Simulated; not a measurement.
**Levels of theory for CsHgCl₃ (Pm-3m)**

All numbers come from an electronic-structure code. The values are computed, non-magnetic, and not measurements.

The cell is a 5-atom cell of CsHgCl₃ started from a crystallographic database; cell and atoms were relaxed with r2SCAN. Cs has 12 Cl at 3.76 Å; Hg has 6 Cl at 2.66 Å; Cl has 2 Hg at 2.66 Å and 4 Cs at 3.76 Å.

Space group Pm-3m (No. 221). a = 5.322 Å, b = 5.322 Å, c = 5.322 Å, α = 90.00°, β = 90.00°, γ = 90.00°

| atom | site | symmetry | x | y | z |
| --- | --- | --- | --- | --- | --- |
| Cs | 1a | m-3m | 0.0000 | 0.0000 | 0.0000 |
| Hg | 1b | m-3m | 0.5000 | 0.5000 | 0.5000 |
| Cl | 3c | 4/mm.m | 0.0000 | 0.5000 | 0.5000 |

Relaxed lattice by functional, symmetry kept:
```json
{"functional": "PBE", "k mesh": "4×4×4", "a (Å)": "5.395", "volume (Å³/atom)": "31.41"}
{"functional": "r2SCAN", "k mesh": "4×4×4", "a (Å)": "5.322", "volume (Å³/atom)": "30.16"}
{"functional": "PBEsol", "k mesh": "4×4×4", "a (Å)": "5.268", "volume (Å³/atom)": "29.24"}
{"functional": "LDA", "k mesh": "4×4×4", "a (Å)": "5.180", "volume (Å³/atom)": "27.80"}
```

On this one geometry the levels give:
```
  level  k mesh             gap (eV)      kind  edges  least direct gap (eV)
    LDA   6×6×6  none (overlap 0.81)         –      –                      –
    PBE   6×6×6  none (overlap 0.56)         –      –                      –
PBE+SOC   6×6×6  none (overlap 0.61)         –      –                      –
 r2SCAN   6×6×6  none (overlap 0.12)         –      –                      –
  HSE06   4×4×4                 0.51  indirect  R → Γ                   1.92
```
All runs use a smearing of 0.02 eV.
Wave cutoffs: 420 eV, 500 eV (r2SCAN).

The HSE06 gap is indirect, 0.51 eV (R to Γ), below the direct gap of 1.92 eV at Γ. With PBE+SOC the bands overlap by 0.61 eV (counted from 1, band 50 peaks at R and band 51 bottoms out at Γ): no gap.

The levels disagree on the kind of gap: indirect with HSE06; no gap with LDA, PBE, PBE+SOC, r2SCAN.

Only the levels marked +SOC include spin-orbit coupling.

Overlapping bands make a metal at that level, for which these meshes are coarse; small forces, stresses and energy differences are uncertain.

The meshes of the hybrids are coarse, so their gaps aren't converged to the digits shown.

Timing: 9 timed runs behind this (inputs of 5 atoms) needed 2.4 to 63 s of wall time each (median 5.4 s), on 2 threads of AMD EPYC 7R13 (Zen 3), plus one NVIDIA H100 GPU for 2 of the runs. Of these: LDA single point, 2.4 s on 2 threads; PBE band structure, 3.9 s on 2 threads; r2SCAN single point, 5.3 s on 2 threads; LDA relaxation, 5.4 s on 2 threads; r2SCAN relaxation, 12 s on 2 threads; HSE06 single point, 63 s on one NVIDIA H100 GPU, with 2 threads. Each time covers all that its run computed. The hosts were shared, so the times are rough. The program was a development build.
